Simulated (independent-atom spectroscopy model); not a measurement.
# Simulated characterisation of V₂NiTe₂O₁₀

Density 5.348 g/cm³ (from a cell in the Crystallography Open Database); formula mass 576 g/mol; mass fractions V 17.7 %, Ni 10.2 %, Te 44.3 %, O 27.8 %.

**Photoelectron survey.** Simulated without chemical shifts from Dirac-Slater cross sections, dipole angular factors and TPP-2M paths; analyser transmission is flat. The TPP-2M gap parameter is set to 0, which shortens the paths if the solid is an insulator. At this photon energy non-dipole terms are ignored and TPP-2M is extrapolated. Listed are full shells bound by more than 14 eV, with kinetic energy above 150 eV and area above 1 % of the strongest (a doublet is listed only if both partners pass the cuts on binding and kinetic energy, and then whole if its stronger partner passes 1 %); Auger lines and the 2s levels of N, O and F are left out, and shallow levels are bands in real solids.

Conditions: photon energy 5414.7 eV, 54.7° between source and analyser.

Peaks as binding energy (eV) (assignment, relative intensity): 37.2 (V 3p, 1.6), 40.4 (Te 4d5/2, 3.3), 41.9 (Te 4d3/2, 2.4), 66.2 (Ni 3p3/2, 1.4), 66.3 (V 3s, 2.4), 68.0 (Ni 3p1/2, 0.78), 103.3 (Te 4p, 14.6), 110.8 (Ni 3s, 2.2), 169.4 (Te 4s, 6.1), 512.1 (V 2p3/2, 7.9), 519.8 (V 2p1/2, 4.2), 532.0 (O 1s, 23.9), 573.0 (Te 3d5/2, 20.3), 583.4 (Te 3d3/2, 14.5), 626.7 (V 2s, 15.5), 820.8 (Te 3p3/2, 44.9), 852.7 (Ni 2p3/2, 10.2), 870.0 (Ni 2p1/2, 5.5), 870.8 (Te 3p1/2, 24.7), 1006.0 (Te 3s, 24.3), 1008.6 (Ni 2s, 13.1), 4341.0 (Te 2p3/2, 100.0), 4612.0 (Te 2p1/2, 44.9), 4939.0 (Te 2s, 19.1).

**Electron-excited X-ray lines.** Line intensities are computed for a thin foil, without absorption or detector efficiency. Only a fixed set of main lines is modelled (Kα, Kβ; from Sc Lℓ, Lη, Lα, Lβ1-4,6,15, Lγ1-3; from Gd Mα and Mβ, which are rough), and Siegbahn partners within 80 eV are merged at their weighted mean. Lines under 0.5 % are left out.

Conditions: 200 keV beam, spectrum up to 40 keV.

| energy (keV) | assignment | relative intensity |
| --- | --- | --- |
| 0.446 | V Lℓ | 3.8 |
| 0.454 | V Lη | 1.3 |
| 0.511 | V Lα1,2 | 15.2 |
| 0.518 | V Lβ1 | 5.3 |
| 0.525 | O Kα1,2 | 100.0 |
| 0.590 | V Lβ3,4 | 1.3 |
| 0.743 | Ni Lℓ | 1.3 |
| 0.851 | Ni Lα1,2 | 17.7 |
| 0.868 | Ni Lβ1 | 4.9 |
| 0.940 | Ni Lβ3,4 | 0.95 |
| 3.335 | Te Lℓ | 1.4 |
| 3.768 | Te Lα1,2 | 35.8 |
| 4.029 | Te Lβ1 | 16.2 |
| 4.101 | Te Lβ3,4 | 6.6 |
| 4.302 | Te Lβ2,15 | 4.8 |
| 4.572 | Te Lγ1 | 2.2 |
| 4.829 | Te Lγ2,3 | 1.4 |
| 4.950 | V Kα1,2 | 40.4 |
| 5.427 | V Kβ1,3 | 5.3 |
| 7.472 | Ni Kα1,2 | 19.0 |
| 8.265 | Ni Kβ1,3 | 2.6 |
| 27.202 | Te Kα2 | 3.4 |
| 27.472 | Te Kα1 | 6.3 |
| 30.978 | Te Kβ1,3 | 1.8 |

**Core-loss edges.** Calculated core-loss signals from Born partial cross sections, each subshell integrated from its own tabulated edge; fine structure, white lines and giant resonances are missing. Listed are K, p, d and f edges from 35 to 3200 eV; where a pair is split by more than 0.35 of the window only the lower edge is given, and overlap of windows is ignored.

Conditions: 100 keV beam, collection semi-angle 10 mrad, window 50 eV.

```
edge (eV)  assignment  relative intensity  cross section (b)
       37      V M2,3                 5.7              48900
       40     Te N4,5               100.0             854000
       66     Ni M2,3                 1.0              17400
      103     Te N2,3                 1.3              10700
      512      V L2,3                0.34               2890
      532         O K                0.47                803
      573     Te M4,5                0.61               5170
      821       Te M3               0.029                244
      853     Ni L2,3               0.041                701
```

**Electron mean free paths.** Calculated: TPP-2M for λ, Dirac partial waves of free atoms for elastic scattering, and the effective attenuation length L = λ(1 − 0.738 ω), ω being the single-scattering albedo. The TPP-2M gap parameter is set to 0, which shortens the paths if the solid is an insulator. Both formulas are extrapolated above 2 keV.

TPP-2M valence count per formula unit: 92; free-electron plasmon energy 26.6 eV.

| energy (eV) | inelastic λ (nm) | elastic (nm) | transport (nm) | albedo | attenuation length (nm) |
| --- | --- | --- | --- | --- | --- |
| 100 | 0.510 | 0.351 | 0.616 | 0.453 | 0.340 |
| 500 | 1.15 | 0.715 | 2.91 | 0.284 | 0.911 |
| 700 | 1.46 | 0.868 | 4.34 | 0.252 | 1.19 |
| 1200 | 2.19 | 1.21 | 8.75 | 0.200 | 1.86 |
| 1240 | 2.24 | 1.23 | 9.15 | 0.197 | 1.92 |
| 1400 | 2.46 | 1.33 | 10.8 | 0.186 | 2.12 |
| 5130 | 7.03 | 3.18 | 71.6 | 0.089 | 6.57 |
| 8000 | 10.2 | 4.39 | 143 | 0.066 | 9.71 |
